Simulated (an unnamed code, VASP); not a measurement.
This is a calculation of HfS2 for VASP 6.6.1.

File INCAR:

```
SYSTEM = HfS2
ALGO = Fast
EDIFF = 1E-7
ENCUT = 520
GGA = PE
ISIF = 2
ISMEAR = 0
LASPH = .True.
LCHARG = .False.
LREAL = .False.
LWAVE = .False.
NBANDS = 18
NELM = 80
PREC = Accurate
SIGMA = 0.025
```

File KPOINTS:

```
k-points
0
Gamma
  8 8 5
  0 0 0
```

Contents of POSCAR:

```
HfS2
1.0
    3.6396641800      0.0000000000      0.0000000000
   -1.8198320900      3.1520416411      0.0000000000
    0.0000000000      0.0000000000      6.0555624700
Hf S
1 2
Direct
    0.0000000000      0.0000000000      0.0000000000
    0.3333333333      0.6666666667      0.2360479500
    0.6666666667      0.3333333333      0.7639520500
```

Potentials or basis: VASP PAW PBE potentials, release 64 (Hf_pv, S).

The run is started by

```bash
$ cat potpaw_PBE.64/Hf_pv/POTCAR potpaw_PBE.64/S/POTCAR > POTCAR
$ mpirun -np 1 vasp_std > vasp.out
```

**Question.** Translate it to the unnamed code. Potentials there: unnamed-code PAW.

**Answer.** As run (the cutoff follows the program's own potentials):

Contents of input.yaml:

```yaml
crystal:
  lattice:
    - [3.63966418, 0.0, 0.0]
    - [-1.81983209, 3.1520416411, 0.0]
    - [0.0, 0.0, 6.05556247]
  atoms:
    - { symbol: Hf, position: [0.0, 0.0, 0.0] }
    - { symbol: S, position: [0.3333333333, 0.6666666667, 0.23604795] }
    - { symbol: S, position: [0.6666666667, 0.3333333333, 0.76395205] }
hamiltonian:
  xc: pbe
  pseudopotentials: { kind: paw }
kpoints:
  mp_grid: { grid: [8, 8, 5] }
scf:
  occupations: { method: gaussian, width: 0.025 }
output:
  forces: true
  stress: true
  eigenvalues: true
```

Potentials or basis: unnamed-code PAW.

Command:

```bash
$ dft run input.yaml --threads 2 --pin off --max-ram 5632MiB --backend cpu --events-out ev --progress --plain --runs-dir out
```

Both were run:

|  | VASP | unnamed code | unnamed code less VASP |
| --- | --- | --- | --- |
| gap on the k mesh at the Fermi level (eV) | 1.22 | 1.20 | -0.017 |
| least direct gap on the mesh (eV) | 1.93 | 1.92 | -0.011 |
| pressure (GPa) | 1.3 | 1.9 | +0.56 |
| largest component of the traceless stress (GPa) | 0.65 | 0.56 | -0.091 |
| rms of the force components (eV/Å) | 0.070 | 0.102 | +0.0315 |

Atom by atom the forces differ by 0.032 eV/Å (rms over components). The functional is the same, so the differences come from potentials, cutoffs and numerics. The two sets of potentials don't hold the same shells in valence.

Caveats: spin-orbit coupling is left out, which moves the levels of the heavy elements; this functional lacks dispersion, which binds the layers, so the pressure and a relaxed spacing across them are unreliable; an odd mesh through Γ misses points on the zone boundary, where band edges often lie (VASP); odd divisions of the mesh miss points on the zone boundary, where band edges often lie, so the gap on the mesh can be too wide (unnamed code). PBE gaps usually lie below the measured ones, often by a third to a half.

Cost of the runs:

|  | VASP | unnamed code |
| --- | --- | --- |
| wall time | not given | 2.8 s |
| run on | 1 core | 2 threads |
| processor | Intel Xeon Platinum 8375C (Ice Lake) | Intel Xeon at 2.7 GHz |
| launch command | `mpirun -np 1 vasp_std > vasp.out` | `dft run input.yaml --threads 2 --pin off --max-ram 5632MiB --backend cpu --events-out ev --progress --plain --runs-dir out` |

Each run was timed once on a host shared with other jobs, which can slow it. A time includes anything else that the run computed. The unnamed code was a development build. These times show the scale of the cost.
